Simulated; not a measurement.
# LaI: frozen-core PAW against all-electron methods

```yaml
crystal:
  lattice:
    - [3.92920, 0.00000, 0.00000]
    - [-1.96460, 3.40279, 0.00000]
    - [0.00000, 0.00000, 9.71200]
  atoms:
    - { symbol: La, position: [0.00000, 0.00000, 0.00000] }
    - { symbol: La, position: [0.00000, 0.00000, 0.50000] }
    - { symbol: I, position: [0.33333, 0.66667, 0.25000] }
    - { symbol: I, position: [0.66667, 0.33333, 0.75000] }
```

Atoms are numbered in the order listed.

The cell is COD entry 4343902, as deposited and not checked against the literature; nothing was relaxed.

No spin–orbit coupling, which matters for the heavy atoms here.

All numbers are computed: DFT, PBEsol, PAW with the program's default frozen-core files, scalar-relativistic; DFT, PBEsol, all-electron PAW with datasets made for the crystal, scalar-relativistic; DFT, PBEsol, all-electron LAPW, scalar-relativistic.

For PAW: a Γ-centred 8×8×3 k mesh, Fermi–Dirac smearing of 0.02 eV, cutoff 420 eV, no spin polarisation; the PAW files were made with PBE, and the program remakes their frozen cores for this functional. The crystal-made all-electron datasets (AE datasets) take a cutoff of 260 eV at this cell. LAPW targets a basis error of 1 meV/atom. The runs share mesh, smearing and spin set-up. Plane-wave (PAW) pressures include the program's estimate of the Pulay term.

Stress and pressure are positive in compression.

Spin–orbit coupling is left out, which moves gradients at and beside heavy atoms by some per cent and at worst by a factor of two.

In a metal, gradients converge slowly with the k mesh: the values move by tens of per cent from one mesh to another, at times in sign, so only the comparison on one mesh counts.

Levels count from the Fermi level.

| quantity | PAW | AE datasets | LAPW |
| --- | --- | --- | --- |
| pressure (GPa) | -1.80 | -1.77 | -1.77 |
| stress xx (GPa) | -1.44 | -1.42 | -1.42 |
| stress zz (GPa) | -2.53 | -2.48 | -2.48 |
| highest filled level at M (eV) | -1.341 | -1.342 | -1.342 |
| lowest empty level at M (eV) | 0.779 | 0.793 | 0.793 |
| highest filled level at L (eV) | -1.242 | -1.243 | -1.243 |
| lowest empty level at L (eV) | 0.703 | 0.713 | 0.713 |
| highest filled level at K (eV) | -4.979 | -4.980 | -4.979 |
| lowest empty level at K (eV) | 0.036 | 0.035 | 0.035 |
| largest principal field gradient Vzz at I3 (10²¹ V/m²) | 13.26 | 13.30 | – |

PAW's pressure differs from the LAPW value by -0.03 GPa. Datasets made for the crystal and LAPW share parts of one code, so their agreement isn't an independent check.

Timing: 3 timed runs behind this (inputs of 4 atoms) needed 20 to 36 s of wall time each, on one thread of Intel Xeon 6975P-C (Granite Rapids). Launch command: `dft run input.yaml --threads 1 --pin off --max-ram 4096MiB --backend cpu --events-out ev --progress --plain --runs-dir out`. The hosts were shared with other jobs. The program was a development build.
